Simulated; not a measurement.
# Notes on a calculation: ScPt (CsCl-type structure)

**What was measured.** A cell as deposited of cubic ScPt (space group Pm-3m), temperature not stated, from the Crystallography Open Database (1965), has a = 3.268 Å and 17.45 Å³/atom.

Method: r²SCAN, scalar-relativistic; no spin polarisation; PAW, 500 eV, Γ-centred 10×10×10 mesh, 0.05 eV Gaussian smearing. The datasets are the program's generated set soft_2.

The start was a prototype's sites filled with these elements; the Crystallography Open Database holds the compound in this structure.

The first cell, 1 % over the database's volume:

```cif
data_structure
_symmetry_space_group_name_H-M 'P 1'
_symmetry_Int_Tables_number 1
_cell_length_a 3.2809
_cell_length_b 3.2809
_cell_length_c 3.2809
_cell_angle_alpha 90.000
_cell_angle_beta 90.000
_cell_angle_gamma 90.000
_cell_volume 35.32
loop_
_atom_site_label
_atom_site_type_symbol
_atom_site_fract_x
_atom_site_fract_y
_atom_site_fract_z
_atom_site_occupancy
Sc1 Sc 0.00000 0.00000 0.00000 1
Pt1 Pt 0.50000 0.50000 0.50000 1
```

The runs in order:

| run | level | k-mesh | kind | V (Å³/atom) | P (GPa) | E − E(final) (meV/atom) | gap on the mesh (eV) |
| --- | --- | --- | --- | --- | --- | --- | --- |
| 1 | PBE, 420 eV | 6×6×6 | fixed cell | 17.66 | 2.2 | – | metal |
| 2 | PBE, 420 eV | 6×6×6 | fixed cell | 17.92 | 0.1 | – | metal |
| 3 | r²SCAN | 10×10×10 | fixed cell | 17.92 | -1.5 | 0.8 | metal |
| 4 | r²SCAN | 10×10×10 | fixed cell | 17.74 | 0.0 | 0.0 | metal |

The cell is relaxed to zero pressure at this level.

The final structure (symmetry read at 0.01 Å). The structure is cubic, space group Pm-3m (No. 221). Conventional cell: a = 3.286 Å, b = 3.286 Å, c = 3.286 Å, α = 90.00°, β = 90.00°, γ = 90.00°. Sc (site symmetry m-3m) is surrounded by 8 Pt at 2.85 Å. Pt (site symmetry m-3m) is surrounded by 8 Sc at 2.85 Å. (Shells end 15 % past the nearest neighbour.)

- At the final geometry the gap, band path included, is zero (metallic).
- The equation of state gives B0 = 149 GPa and B0′ = 4.3.
- Against the elements' standard states, run alike and uncorrected, the formation energy is -1.32 eV/atom.

**Why it comes out so.**

With 29 valence electrons in the calculation's cell and no magnetic order, the bands, two electrons each, can't all be full or empty: band theory demands a metal. (Only strong correlation, outside this picture, could make a Mott insulator of it.)

**Against experiment.** r²SCAN gives 3.286 Å and 17.74 Å³/atom, +1.7 % in volume (+0.6 % in length) from the database's cell. The static lattice lacks zero-point motion and thermal expansion, roughly 0.5 to 1.2 % in volume at 300 K (room temperature assumed) by Grüneisen's rule, γ·3k_BT/(B0·V0) with γ of 1 to 2.5, so this level's own overestimate is larger than the figure, nearer 2.1 to 2.8 %. Spin–orbit coupling, left out, also moves the volume of such heavy elements' compounds.

Scalar-relativistic only: spin–orbit splittings of the heavy atoms' levels are missing.

Wall-clock times with 2 atoms in the input, where recorded: PBE single point (2 runs), 0.51 s each; r2SCAN single point (8 runs), 2.1 to 11 s each. They ran on 2 threads of Arm Neoverse V2. Launch command: `dft run input.yaml --threads 2 --pin off --max-ram 2662MiB --backend cpu --events-out ev --progress --plain --runs-dir out`. The times give a sense of scale, and aren't a controlled comparison. The hosts were shared, so the times are rough. The program was a development build.
